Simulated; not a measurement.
Input and command of a plane-wave DFT calculation:

```yaml
crystal:
  lattice:
    - [4.2390378534, -4.2390378534, -5.9819559462]
    - [4.2390378534, 4.2390378534, 5.9819559462]
    - [-4.2390378534, -4.2390378534, 5.9819559462]
  atoms:
    - { symbol: In, position: [0.5, 0.25, 0.75] }
    - { symbol: In, position: [0.0, 0.25, 0.25] }
    - { symbol: In, position: [0.0, 0.75, 0.75] }
    - { symbol: In, position: [0.5, 0.75, 0.25] }
    - { symbol: Ga, position: [0.5, 0.25, 0.25] }
    - { symbol: Ga, position: [0.0, 0.25, 0.75] }
    - { symbol: Ga, position: [0.0, 0.75, 0.25] }
    - { symbol: Ga, position: [0.5, 0.75, 0.75] }
    - { symbol: As, position: [0.75, 0.6342375, 0.8842375] }
    - { symbol: As, position: [0.25, 0.6342375, 0.3842375] }
    - { symbol: As, position: [0.25, 0.1342375, 0.8842375] }
    - { symbol: As, position: [0.75, 0.1342375, 0.3842375] }
    - { symbol: As, position: [0.25, 0.1157625, 0.3657625] }
    - { symbol: As, position: [0.75, 0.1157625, 0.8657625] }
    - { symbol: As, position: [0.75, 0.6157625, 0.3657625] }
    - { symbol: As, position: [0.25, 0.6157625, 0.8657625] }
basis:
  ecutwfc: 420
kpoints:
  mp_grid: { grid: [2, 2, 2], shift: [0.5, 0.5, 0.5] }
hamiltonian:
  xc: pbe
scf:
  occupations: { method: fermi_dirac, width: 0.05 }
  lower_state_search: "off"
  convergence: { dr2_threshold: 1.0e-07 }
output:
  forces: true
  stress: true
md:
  timestep: 1.5
  n_steps: 40
  ensemble: nve
  temperature: 450.0
  initial_velocities: maxwell_boltzmann
  seed: 18944
```

```bash
dft run input.yaml --threads 4 --pin off --max-ram 5120MiB --backend cpu --events-out ev --progress --plain --runs-dir out
```

Processor: AMD EPYC 9R45 96-Core Processor (Zen 5), 4 threads, on a host shared with other jobs.

Q: How long does it run, and how much memory does it take?

A: About 65 s on 4 threads of AMD EPYC 9R45 96-Core Processor (Zen 5), with other jobs on the host, peak memory 1.5 GiB. It solves 135 bands at 4 k points (the mesh reduced by the symmetry that the task leaves, which can be less than the crystal's) with about 8391 plane waves, in 121 SCF iterations.
